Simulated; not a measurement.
Here is a calculation.

The input input.yaml:

```yaml
crystal:
  lattice:
    - [0.0, 3.0845, 3.0845]
    - [3.0845, 0.0, 3.0845]
    - [3.0845, 3.0845, 0.0]
  atoms:
    - { symbol: I, position: [0.5, 0.5, 0.5] }
    - { symbol: Ag, position: [0.0, 0.0, 0.0] }
kpoints:
  mp_grid: { grid: [6, 6, 6] }
  band_path:
    path:
      - [0.0, 0.0, 0.0]
      - [0.5, 0.0, 0.5]
      - [0.5, 0.25, 0.75]
      - [0.375, 0.375, 0.75]
      - [0.0, 0.0, 0.0]
      - [0.5, 0.5, 0.5]
      - [0.625, 0.25, 0.625]
      - [0.5, 0.25, 0.75]
    npoints: 6
scf:
  occupations: { method: fermi_dirac, width: 0.05 }
hamiltonian:
  xc: pbesol
  pseudopotentials: { kind: all_electron, lapw: { basis_error: 0.001 } }
output:
  forces: true
  stress: true
  eigenvalues: true
```

Potentials or basis: all-electron LAPW, scalar-relativistic.

The run is started by

```sh
$ dft run input.yaml --threads 1 --pin off --max-ram 3072MiB --backend cpu --events-out ev --progress --plain --runs-dir out
```

Problem. Predict the band gap on the k mesh.

Solution. 0.63 eV, indirect (least direct gap 2.13 eV).

Problem. Predict the pressure.

Solution. -3.3 GPa.

Problem. Predict the band gap along the path.

Solution. 0.63 eV, indirect (least direct gap 2.13 eV).

Levels at the corners of the path, in eV from the valence-band top:
```tsv
point	band 18	band 19	band 20	band 21	band 22	band 23	band 24	band 25	band 26	band 27
Γ	-3.07	-3.07	-1.29	-1.29	-1.29	0.84	8.14	8.14	8.14	9.11
X	-2.79	-2.79	-2.64	-2.34	-2.34	0.63	5.54	9.05	9.70	9.70
W	-2.79	-2.73	-2.49	-2.49	-1.89	3.01	5.87	6.90	6.90	11.08
K	-2.92	-2.83	-2.55	-2.34	-1.25	2.03	5.96	7.78	7.86	8.99
Γ	-3.07	-3.07	-1.29	-1.29	-1.29	0.84	8.14	8.14	8.14	9.11
L	-2.87	-2.87	-2.55	0.00	0.00	3.28	5.32	5.32	5.76	10.32
U	-2.92	-2.83	-2.55	-2.34	-1.25	2.03	5.96	7.78	7.86	8.99
W	-2.79	-2.73	-2.49	-2.49	-1.89	3.01	5.87	6.90	6.90	11.08
```

Caveat: spin-orbit coupling is left out, which moves the levels of the heavy elements. As with any semilocal functional, this PBEsol gap is likely too small.

Run time: the PBEsol band structure behind this (2 atoms in its input) took 3 s on one thread of AMD EPYC 9R45 (Zen 5), with a peak memory of 0.32 GiB. The host was shared with other jobs. The program was a development build.
